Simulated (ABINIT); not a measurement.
# TaC (Fm-3m) in ABINIT: settings compared

One crystal, TaC, is run at these levels: WC, SOGGA, PBEsol, LDA, SCAN, RPBE+D3(BJ); tasks: band structure, equation of state.

Everything below comes from runs of ABINIT 10.8.3 (patched build). Logs are shortened: lines on timing, memory, paths and dates and some standing lists are left out, and cuts for length are marked. The log counts tension as positive stress, the text compression.

## 1. Starting point

Symmetry: Fm-3m, No. 225, cubic system. Conventional cell: a = 4.446 Å, b = 4.446 Å, c = 4.446 Å, α = 90.00°, β = 90.00°, γ = 90.00°. Around Ta (site symmetry m-3m) lie 6 C at 2.22 Å. Around C (site symmetry m-3m) lie 6 Ta at 2.22 Å.

## 2. Band structure, WC

The input, run.abi:

```
ndtset 2

pp_dirpath "./"
pseudos "Ta.GGA_PBE-JTH.xml, C.GGA_PBE-JTH.xml"

acell 3*1.0
rprim
     0.0000000000     4.2008611750     4.2008611750
     4.2008611750     0.0000000000     4.2008611750
     4.2008611750     4.2008611750     0.0000000000
ntypat 2
znucl 73 6
natom 2
typat 1 2
xcart
     0.0000000000     0.0000000000     0.0000000000
     4.2008611750     4.2008611750     4.2008611750

ecut 20.0
pawecutdg 40.0

ixc 23

occopt 3
tsmear 0.00183747

nstep 100

iomode 3
prtwf 0
prteig 0
prtebands 0
enunit 1
prtden1 1

kptopt1 1
ngkpt1 10 10 10
nshiftk1 1
shiftk1 0.0 0.0 0.0
nband1 13
tolvrs1 1.0e-9

iscf2 -2
getden2 1
nband2 17
nbdbuf2 2
tolwfr2 1.0e-12
kptopt2 -9
ndivsm2 6
prteig2 1
prtvol2 -3
kptbounds2
     0.0000000000     0.0000000000     0.0000000000
     0.5000000000     0.0000000000     0.5000000000
     0.5000000000     0.2500000000     0.7500000000
     0.3750000000     0.3750000000     0.7500000000
     0.0000000000     0.0000000000     0.0000000000
     0.5000000000     0.5000000000     0.5000000000
     0.6250000000     0.2500000000     0.6250000000
     0.5000000000     0.2500000000     0.7500000000
     0.5000000000     0.5000000000     0.5000000000
     0.3750000000     0.3750000000     0.7500000000
```

Potentials or basis: JTH PAW PBE v2.0.

Launch:

```bash
> abinit run.abi > log 2>&1
```

run.abo:

```text
.Version 10.8.3 of ABINIT
 DATASET    1 : space group Fm -3 m (#225); Bravais cF (face-center cubic)
================================================================================
 Values of the parameters that define the memory need for DATASET  1.
     intxc =       0    ionmov =       0      iscf =      17    lmnmax =      18
     lnmax =       6     mgfft =      24  mpssoang =       3    mqgrid =    3001
     natom =       2  nloc_mem =       2    nspden =       1   nspinor =       1
    nsppol =       1      nsym =      48    n1xccc =       1    ntypat =       2
    occopt =       3   xclevel =       2
       mpw =         644          nfft =       13824          nkpt =          47
 PAW method is used; the additional fine FFT grid is defined by:
   mgfftf=        36    nfftf =     46656
================================================================================
================================================================================

 DATASET    2 : space group Fm -3 m (#225); Bravais cF (face-center cubic)
================================================================================
 Values of the parameters that define the memory need for DATASET  2.
     intxc =       0    ionmov =       0      iscf =      -2    lmnmax =      18
     lnmax =       6     mgfft =      24  mpssoang =       3    mqgrid =    3001
     natom =       2  nloc_mem =       2    nspden =       1   nspinor =       1
    nsppol =       1      nsym =      48    n1xccc =       1    ntypat =       2
    occopt =       3   xclevel =       2
       mpw =         648          nfft =       13824          nkpt =         103
 PAW method is used; the additional fine FFT grid is defined by:
   mgfftf=        36    nfftf =     46656
================================================================================
================================================================================

--------------------------------------------------------------------------------
------------- Echo of variables that govern the present computation ------------
--------------------------------------------------------------------------------
 -outvars: echo values of preprocessed input variables --------
            acell      1.0000000000E+00  1.0000000000E+00  1.0000000000E+00 Bohr
              amu      1.80947900E+02  1.20110000E+01
             ecut      2.00000000E+01 Hartree
           enunit           1
           getden1          0
           getden2          1
             iscf1         17
             iscf2         -2
              ixc          23
           jdtset        1    2
           kptopt1          1
           kptopt2         -9
         kptrlatt       10    0    0      0   10    0      0    0   10
          kptrlen1     5.94091485E+01
          kptrlen2     3.00000000E+01
            natom           2
            nband1         13
            nband2         17
           nbdbuf1          0
           nbdbuf2          2
           ndtset           2
           ndivsm1          0
           ndivsm2          6
            ngfft          24      24      24
          ngfftdg          36      36      36
             nkpt1         47
             nkpt2        103
            nstep         100
             nsym          48
           ntypat           2
           occopt           3
        pawecutdg      4.00000000E+01 Hartree
         pawxcdev           0
        prtebands           0
           prteig1          0
           prteig2          1
           prtvol1          0
           prtvol2         -3
            prtwf           0
            rprim      0.0000000000E+00  4.2008611750E+00  4.2008611750E+00
                       4.2008611750E+00  0.0000000000E+00  4.2008611750E+00
                       4.2008611750E+00  4.2008611750E+00  0.0000000000E+00
           shiftk1     0.00000000E+00  0.00000000E+00  0.00000000E+00
           shiftk2     5.00000000E-01  5.00000000E-01  5.00000000E-01
          spgroup         225
           tolvrs1     1.00000000E-09
           tolvrs2     0.00000000E+00
           tolwfr1     0.00000000E+00
           tolwfr2     1.00000000E-12
           tsmear      1.83747000E-03 Hartree
            typat      1  2
           useylm           1
           xangst      0.0000000000E+00  0.0000000000E+00  0.0000000000E+00
                       2.2229999985E+00  2.2229999985E+00  2.2229999985E+00
            xcart      0.0000000000E+00  0.0000000000E+00  0.0000000000E+00
                       4.2008611750E+00  4.2008611750E+00  4.2008611750E+00
             xred      0.0000000000E+00  0.0000000000E+00  0.0000000000E+00
                       5.0000000000E-01  5.0000000000E-01  5.0000000000E-01
            znucl       73.00000    6.00000

================================================================================

 chkinp: Checking input parameters for consistency, jdtset=   1.

[... 207 lines left out ...]
cutoff_energies: {ecut:  20.0, pawecutdg:  40.0, }
electrons: {nelect:   1.70000000E+01, charge:   0.00000000E+00, occopt:   3.00000000E+00, tsmear:   1.83747000E-03, }
meta: {optdriver: 0, ionmov: 0, optcell: 0, iscf: -2, paral_kgb: 0, }
...

 mkfilename : getden/=0, take file _DEN from output of DATASET   1.

 Exchange-correlation functional for the present dataset will be:
  GGA: Wu Cohen functional - ixc=23
  Z. Wu and R. E. Cohen, PRB 73, 235116 (2006)

 Real(R)+Recip(G) space primitive vectors, cartesian coordinates (Bohr,Bohr^-1):
 R(1)=  0.0000000  4.2008612  4.2008612  G(1)= -0.1190232  0.1190232  0.1190232
 R(2)=  4.2008612  0.0000000  4.2008612  G(2)=  0.1190232 -0.1190232  0.1190232
 R(3)=  4.2008612  4.2008612  0.0000000  G(3)=  0.1190232  0.1190232 -0.1190232
 Unit cell volume ucvol=  1.4826717E+02 bohr^3
 Angles (23,13,12)=  6.00000000E+01  6.00000000E+01  6.00000000E+01 degrees

 Coarse grid specifications (used for wave-functions):

 getcut: wavevector=  0.0000  0.0000  0.0000  ngfft=  24  24  24
         ecut(hartree)=     20.000   => boxcut(ratio)=   2.00668

 Fine grid specifications (used for densities):

 getcut: wavevector=  0.0000  0.0000  0.0000  ngfft=  36  36  36
         ecut(hartree)=     40.000   => boxcut(ratio)=   2.12840
--------------------------------------------------------------------------------

================================================================================
 Non-SCF case, kpt    1 (  0.00000  0.00000  0.00000), residuals and eigenvalues=
  7.30E-13  1.79E-13  5.04E-13  2.39E-13  9.99E-14  1.26E-13  2.09E-13  1.86E-13
  2.83E-13  3.80E-13  3.83E-13  2.82E-13  6.77E-13  8.20E-13  3.42E-13  7.21E-07
  2.20E-06
 -2.3497E+00 -1.1088E+00 -1.1088E+00 -1.1088E+00 -3.6656E-01  1.2745E-01
  1.2745E-01  1.2745E-01  1.6074E-01  1.6074E-01  1.6074E-01  2.0155E-01
  2.0155E-01  4.2200E-01  5.4728E-01  1.0638E+00  1.0638E+00
 Non-SCF case, kpt    2 (  0.02941  0.00000  0.02941), residuals and eigenvalues=
  3.30E-13  2.72E-13  3.71E-13  7.71E-13  3.96E-13  5.77E-13  2.46E-13  8.38E-13
  1.69E-13  1.06E-13  2.83E-13  1.88E-13  7.97E-13  6.22E-13  2.27E-13  8.35E-08
  1.67E-04
[... 696 lines left out ...]
 Non-SCF case, kpt  102 (  0.38750  0.38750  0.72500), residuals and eigenvalues=
  7.27E-13  7.95E-13  5.60E-13  4.48E-13  7.03E-13  2.26E-13  3.23E-13  5.05E-13
  2.61E-13  2.06E-13  8.95E-13  2.85E-13  8.27E-13  3.61E-13  7.79E-13  2.38E-12
  2.56E-08
 -2.3474E+00 -1.1284E+00 -1.1244E+00 -1.1155E+00 -2.5469E-01 -5.1030E-02
 -3.7075E-03  2.7916E-02  1.6720E-01  2.8809E-01  3.2209E-01  4.1211E-01
  4.3006E-01  5.7289E-01  6.2376E-01  6.9106E-01  8.2164E-01
 Non-SCF case, kpt  103 (  0.37500  0.37500  0.75000), residuals and eigenvalues=
  9.63E-13  3.22E-13  2.82E-13  5.24E-13  2.20E-13  2.45E-13  5.17E-13  6.53E-13
  8.95E-13  5.02E-13  4.68E-13  3.36E-13  2.41E-13  5.24E-13  6.61E-13  2.12E-11
  1.68E-05
 -2.3474E+00 -1.1287E+00 -1.1241E+00 -1.1160E+00 -2.6002E-01 -4.0150E-02
 -2.1648E-03  3.6402E-02  1.5475E-01  2.9416E-01  3.2547E-01  4.1088E-01
  4.1286E-01  5.6392E-01  6.2384E-01  7.0553E-01  8.3639E-01

--- !ResultsGS
iteration_state: {dtset: 2, }
comment   : Summary of ground state results
lattice_vectors:
- [  0.0000000,   4.2008612,   4.2008612, ]
- [  4.2008612,   0.0000000,   4.2008612, ]
- [  4.2008612,   4.2008612,   0.0000000, ]
lattice_lengths: [   5.94091,    5.94091,    5.94091, ]
lattice_angles: [ 60.000,  60.000,  60.000, ] # degrees, (23, 13, 12)
lattice_volume:   1.4826717E+02
convergence: {deltae:  0.000E+00, res2:  0.000E+00, residm:  9.990E-13, diffor:  0.000E+00, }
etotal    :  -6.48442063E+01
entropy   :   0.00000000E+00
fermie    :   1.75175483E-01
cartesian_stress_tensor: null
pressure_GPa: null
xred      :
- [  0.0000E+00,   0.0000E+00,   0.0000E+00, Ta]
- [  5.0000E-01,   5.0000E-01,   5.0000E-01,  C]
cartesian_forces: null
force_length_stats: {min: null, max: null, mean: null, }
...

 Integrated electronic density in atomic spheres:
 ------------------------------------------------
 Atom  Sphere_radius  Integrated_density
    1        2.41973         10.72866368
    2        1.50737          2.49157024

================================================================================

 ----iterations are completed or convergence reached----

 Mean square residual over all n,k,spin=   48.797E-14; max=  99.901E-14
 reduced coordinates (array xred) for    2 atoms
       0.000000000000      0.000000000000      0.000000000000
       0.500000000000      0.500000000000      0.500000000000

 cartesian coordinates (angstrom) at end:
    1      0.00000000000000     0.00000000000000     0.00000000000000
    2      2.22299999846909     2.22299999846909     2.22299999846909
 length scales=  1.000000000000  1.000000000000  1.000000000000 bohr
              =  0.529177210544  0.529177210544  0.529177210544 angstroms
 Eigenvalues (   eV  ) for nkpt= 103  k points:
 kpt#   1, nband= 17, wtk=  1.00000, kpt=  0.0000  0.0000  0.0000 (reduced coord)
 -63.93723  -30.17215  -30.17215  -30.17215   -9.97473    3.46806    3.46806    3.46806
   4.37392    4.37392    4.37392    5.48437    5.48437   11.48332   14.89231   28.94613
  28.94615
 kpt#   2, nband= 17, wtk=  1.00000, kpt=  0.0294  0.0000  0.0294 (reduced coord)
 -63.93670  -30.17844  -30.17436  -30.17436   -9.94176    3.35136    3.35136    3.42570
   3.83552    4.53551    4.53551    5.49832    6.01920   11.55002   14.97735   28.48188
  28.49859
 kpt#   3, nband= 17, wtk=  1.00000, kpt=  0.0588  0.0000  0.0588 (reduced coord)
 -63.93510  -30.19688  -30.18091  -30.18091   -9.84413    2.98633    3.12677    3.12677
   3.30304    4.89406    4.89406    5.54023    6.85212   11.75573   15.22764   27.57243
  27.57276
 kpt#   4, nband= 17, wtk=  1.00000, kpt=  0.0882  0.0000  0.0882 (reduced coord)
 -63.93249  -30.22669  -30.19159  -30.19159   -9.68582    2.13464    2.90363    2.90363
   3.11185    5.33581    5.33581    5.60862    7.65684   12.11336   15.62990   26.57396
  26.57396
 kpt#   5, nband= 17, wtk=  1.00000, kpt=  0.1176  0.0000  0.1176 (reduced coord)
[... 381 lines left out ...]
   5.35430    7.60747    8.40047   11.74023   12.68077   15.00469   17.06973   18.75770
  20.86261
 kpt# 101, nband= 17, wtk=  1.00000, kpt=  0.4000  0.4000  0.7000 (reduced coord)
 -63.87726  -30.72427  -30.56817  -30.33995   -6.76196   -1.75280   -0.14599    0.52428
   4.93777    7.70461    8.59149   11.41203   12.20458   15.48598   16.95985   18.69081
  21.64121
 kpt# 102, nband= 17, wtk=  1.00000, kpt=  0.3875  0.3875  0.7250 (reduced coord)
 -63.87585  -30.70464  -30.59756  -30.35432   -6.93038   -1.38860   -0.10089    0.75964
   4.54987    7.83927    8.76465   11.21411   11.70259   15.58910   16.97351   18.80478
  22.35804
 kpt# 103, nband= 17, wtk=  1.00000, kpt=  0.3750  0.3750  0.7500 (reduced coord)
 -63.87501  -30.71404  -30.58956  -30.36659   -7.07543   -1.09253   -0.05891    0.99056
   4.21094    8.00441    8.85639   11.18052   11.23447   15.34497   16.97548   19.19832
  22.75940

== END DATASET(S) ==============================================================
================================================================================

 -outvars: echo values of variables after computation  --------
            acell      1.0000000000E+00  1.0000000000E+00  1.0000000000E+00 Bohr
           etotal1    -6.4844206333E+01
            fcart1    -0.0000000000E+00 -0.0000000000E+00 -0.0000000000E+00
                      -0.0000000000E+00 -0.0000000000E+00 -0.0000000000E+00
            rprim      0.0000000000E+00  4.2008611750E+00  4.2008611750E+00
                       4.2008611750E+00  0.0000000000E+00  4.2008611750E+00
                       4.2008611750E+00  4.2008611750E+00  0.0000000000E+00
           strten1     2.0605910635E-06  2.0605910635E-06  2.0605910635E-06
                       0.0000000000E+00  0.0000000000E+00  0.0000000000E+00
           xangst      0.0000000000E+00  0.0000000000E+00  0.0000000000E+00
                       2.2229999985E+00  2.2229999985E+00  2.2229999985E+00
             xred      0.0000000000E+00  0.0000000000E+00  0.0000000000E+00
                       5.0000000000E-01  5.0000000000E-01  5.0000000000E-01
 Calculation completed.
```

It took 34 s on 1 thread of Arm Neoverse V1, shared host; peak memory 0.11 GiB.

What came out:

| Property | Result |
| --- | --- |
| Free energy | -1764.5007 eV |
| Pressure | -0.1 GPa |
| Band gap on the k mesh | none (metal or under the smearing width) |
| Valence electrons inside the program's atomic spheres | Ta 10.73; C 2.49 |

Levels at the corners of the path, in eV from the Fermi level:
```csv
point,band 6,band 7,band 8,band 9,band 10,band 11
Γ,-1.30,-1.30,-1.30,-0.39,-0.39,-0.39
X,-4.54,-4.53,-1.68,-1.68,2.70,4.19
W,-5.25,-4.94,-4.94,1.69,1.69,4.20
K,-5.86,-4.83,-3.78,-0.56,3.24,4.09
Γ,-1.30,-1.30,-1.30,-0.39,-0.39,-0.39
L,-8.71,-5.44,-5.44,2.80,2.80,3.79
U,-5.86,-4.83,-3.78,-0.56,3.24,4.09
W,-5.25,-4.94,-4.94,1.69,1.69,4.20
L,-8.71,-5.44,-5.44,2.80,2.80,3.79
K,-5.86,-4.83,-3.78,-0.56,3.24,4.09
```

Caveat: the PAW data sets were made with another functional, which shifts forces and pressure a little; spin-orbit coupling is left out, which moves the levels of the heavy elements.

## 3. Band structure, SOGGA

Changes to run.abi since step 2:

```diff
@@ -5,7 +5,7 @@
 
-acell 3*1.0
+acell 5.9409148474 5.9409148474 5.9409148474
 rprim
-     0.0000000000     4.2008611750     4.2008611750
-     4.2008611750     0.0000000000     4.2008611750
-     4.2008611750     4.2008611750     0.0000000000
+     0.0000000000     0.7071067812     0.7071067812
+     0.7071067812     0.0000000000     0.7071067812
+     0.7071067812     0.7071067812     0.0000000000
 ntypat 2
@@ -14,5 +14,5 @@
 typat 1 2
-xcart
+xred
      0.0000000000     0.0000000000     0.0000000000
-     4.2008611750     4.2008611750     4.2008611750
+     0.5000000000     0.5000000000     0.5000000000
 
@@ -21,6 +21,6 @@
 
-ixc 23
+ixc -150130
 
 occopt 3
-tsmear 0.00183747
+tsmear 0.05 eV
 
@@ -34,2 +34,5 @@
 prtden1 1
+prtvha1 1
+prtvclmb1 1
+prtpot1 1
 
@@ -48,3 +51,3 @@
 kptopt2 -9
-ndivsm2 6
+ndivsm2 8
 prteig2 1
```

Potentials or basis: JTH PAW PBE v2.0.

Launch:

```bash
> abinit run.abi > log 2>&1
```

Run time: 50 s. Hardware: 1 thread of Arm Neoverse V1, shared host; peak memory 0.12 GiB.

The run converged. Its results:

```
Free energy                                           : -1761.6929 eV
Pressure                                              : -3.4 GPa
Band gap on the k mesh                                : none (metal or under the smearing width)
Valence electrons inside the program's atomic spheres : Ta 10.72; C 2.47
```

Levels at the corners of the path, in eV from the Fermi level:
```
point  band 5  band 6  band 7  band 8  band 9  band 10  band 11  band 12
    Γ  -14.79   -1.31   -1.31   -1.31   -0.38    -0.38    -0.38     0.73
    X  -12.64   -4.60   -4.60   -1.69   -1.69     2.74     4.26     4.26
    W  -11.72   -5.26   -5.00   -5.00    1.71     1.71     4.27     5.08
    K  -11.84   -5.92   -4.89   -3.78   -0.57     3.28     4.14     6.46
    Γ  -14.79   -1.31   -1.31   -1.31   -0.38    -0.38    -0.38     0.73
    L  -10.25   -8.78   -5.44   -5.44    2.85     2.85     3.83     5.33
    U  -11.84   -5.92   -4.89   -3.78   -0.57     3.28     4.14     6.46
    W  -11.72   -5.26   -5.00   -5.00    1.71     1.71     4.27     5.08
    L  -10.25   -8.78   -5.44   -5.44    2.85     2.85     3.83     5.33
    K  -11.84   -5.92   -4.89   -3.78   -0.57     3.28     4.14     6.46
```

Caveat: the PAW data sets were made with another functional, which shifts forces and pressure a little; spin-orbit coupling is left out, which moves the levels of the heavy elements.

(Continued in part 2 of 2.)
